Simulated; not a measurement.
Write the native input for the program that does the following.

```yaml
Task: single point
Functional: PBE
Potentials_or_basis: all-electron LAPW, scalar-relativistic
Cutoff: 274 eV (chosen from the basis error)
Basis_error_allowed: 0.001 eV/atom
k_mesh: 6 × 6 × 3
Occupations: fermi-dirac, width 0.05 eV
Spin: no spin polarisation
```

Slab: SnSe, a slab with vacuum.

```xyz
4
Lattice="4.2853 0.0000 0.0000 0.0000 4.2853 0.0000 0.0000 0.0000 10.9907" Properties=species:S:1:pos:R:3 pbc="T T T"
Sn   -0.0272    2.2281    6.9411
Sn    2.1322    0.0251    4.1333
Se   -0.0060    2.1089    4.1925
Se    2.1971   -0.0125    6.7580
```

The cell isn't the ideal one: atoms moved at random, drawn with an rms of 0.05 Å.

One way to write it, as run:

input.yaml

```yaml
crystal:
  lattice:
    - [4.2853274191, 0.0, 0.0]
    - [0.0, 4.2853274191, 0.0]
    - [0.0, 0.0, 10.99069213]
  atoms:
    - { symbol: Sn, position: [-0.006337, 0.519934, 0.63154] }
    - { symbol: Sn, position: [0.49755, 0.005849, 0.376069] }
    - { symbol: Se, position: [-0.001396, 0.492114, 0.381463] }
    - { symbol: Se, position: [0.51271, -0.002917, 0.61488] }
kpoints:
  mp_grid: { grid: [6, 6, 3] }
scf:
  occupations: { method: fermi_dirac, width: 0.05 }
hamiltonian:
  xc: pbe
  pseudopotentials: { kind: all_electron, lapw: { basis_error: 0.001 } }
output:
  forces: true
  stress: true
  eigenvalues: true
  populations: true
```

Potentials or basis: all-electron LAPW, scalar-relativistic.

Launch:

```bash
$ dft run input.yaml --threads 2 --pin off --max-ram 6144MiB --backend cpu --events-out ev --progress --plain --runs-dir out
```

Results of the run:

```json
{
 "Largest force": "0.680 eV/Å",
 "Band gap on the k mesh": "1.51 eV, direct",
 "Loewdin charges": "Sn +0.36, +0.35; Se -0.30, -0.28 e"
}
```

Caveat: spin-orbit coupling is left out, which moves the levels of the heavy elements.

Run time: 3.2 min on 2 threads of AMD EPYC 7R43 64-Core Processor (Zen 3), with other jobs on the host, peak memory 0.95 GiB.
